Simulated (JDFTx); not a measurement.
MnSe:

```
CELL_PARAMETERS angstrom
0.00000 2.73429 2.73429
2.73429 0.00000 2.73429
2.73429 2.73429 0.00000
ATOMIC_POSITIONS crystal
Se 0.50000 0.50000 0.50000
Mn 0.00000 0.00000 0.00000
```

The cell is a database's computed one.

Base run:

```yaml
Program: JDFTx 1.7.0 (patched build)
Functional: PBE
Potentials_or_basis: PseudoDojo-SR-PBE-0.5-standard
Cutoff: 1306 eV
Density_cutoff: 10449 eV
k_mesh: 8 × 8 × 8
Occupations: fermi-dirac, width 0.05 eV
Spin: collinear spin, ferromagnetic start
Starting_moments: "[0.0, 4.0] μB"
```

Its results: band gap on the k mesh none (metal or under the smearing width); pressure -1.8 GPa; net moment 4.76 μB per cell; site moments Se +0.18; Mn +4.54 μB.

Q: The run is repeated on the same cell with these changes: functional from PBE to HLE16; k mesh from 8 × 8 × 8 to 5 × 5 × 5. What comes out?

A: Band gap on the k mesh 0.97 eV, indirect (least direct gap 1.82 eV); pressure -6.8 GPa; net moment 5.00 μB per cell; site moments Se +0.23; Mn +4.71 μB.

Several settings changed at once, so the effect can't be laid on one alone.

Caveats: a cell with one magnetic atom can't hold antiferromagnetic order, which such compounds often take; semilocal functionals often make such compounds metallic where correlation or magnetic order opens a gap, which also shifts bond lengths (some runs); the potentials were made for a functional far from this one (some runs); the potentials were made for another functional, which shifts forces and pressure (some runs); an odd mesh through Γ misses points on the zone boundary, where band edges often lie (some runs).

Wall-clock times with 2 atoms in the input: HLE16 single point, 3.4 min; PBE single point, 8.3 min. They ran on one thread of Arm Neoverse V1. Launch command: `jdftx -c 1 -i MnSe.in -o MnSe.out`. This isn't a like-for-like benchmark. The hosts were shared, so the times are rough.
